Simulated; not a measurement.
VO2:

```
V O
1.0
     4.47875    0.00000    0.00000
     0.00000    4.52951    0.00000
     0.00000    0.00000    3.03751
V O
2 4
Direct
  0.50000 0.50000 0.00000
  0.00000 0.00000 0.50000
  0.79027 0.19167 0.00000
  0.20973 0.80833 0.00000
  0.70973 0.69167 0.50000
  0.29027 0.30833 0.50000
```

The cell is a database's computed one.

Base run:

| Quantity | Value |
| --- | --- |
| Program | unnamed code |
| Functional | PBEsol |
| Potentials or basis | built-in PAW |
| Cutoff | 420 eV (not typed: the program's choice for these potentials) |
| k mesh | 6 × 6 × 9 |
| Occupations | fermi-dirac, width 0.05 eV |
| Spin | collinear spin, ferromagnetic start |
| Starting moments | [2.0, 2.0, 0.0, 0.0, 0.0, 0.0] μB |

Its results: band gap on the k mesh none (metal or under the smearing width); pressure -16.0 GPa; net moment 2.00 μB per cell; site moments V +0.85; O -0.06 μB; largest force 0.316 eV/Å.

Task: The run is repeated on the same cell with these changes: functional from PBEsol to LDA. What comes out?

Result: Band gap on the k mesh none (metal or under the smearing width); pressure -22.5 GPa; net moment 2.00 μB per cell; site moments V +0.83; O -0.05 μB; largest force 0.355 eV/Å.

LDA binds more tightly than PBEsol, so the same cell stands under less pressure.

Caveats: so large a pressure means that the cell lies far from this level's equilibrium, or that cutoff or potentials fall short; semilocal functionals often make such compounds metallic where correlation or magnetic order opens a gap, which also shifts bond lengths; the PAW data sets come from PBE, with cores solved anew for the run's functional, which leaves a small shift of forces and pressure.

Wall times with 6 atoms in the input: LDA band structure, 24 s; PBEsol band structure, 25 s. They ran on 2 threads of AMD EPYC 7R13 (Zen 3). Launch command: `dft run input.yaml --threads 2 --pin off --max-ram 5632MiB --backend cpu --events-out ev --progress --plain --runs-dir out`. The times give a sense of scale, and aren't a controlled comparison. The hosts were shared, so the times are rough. The program was a development build.
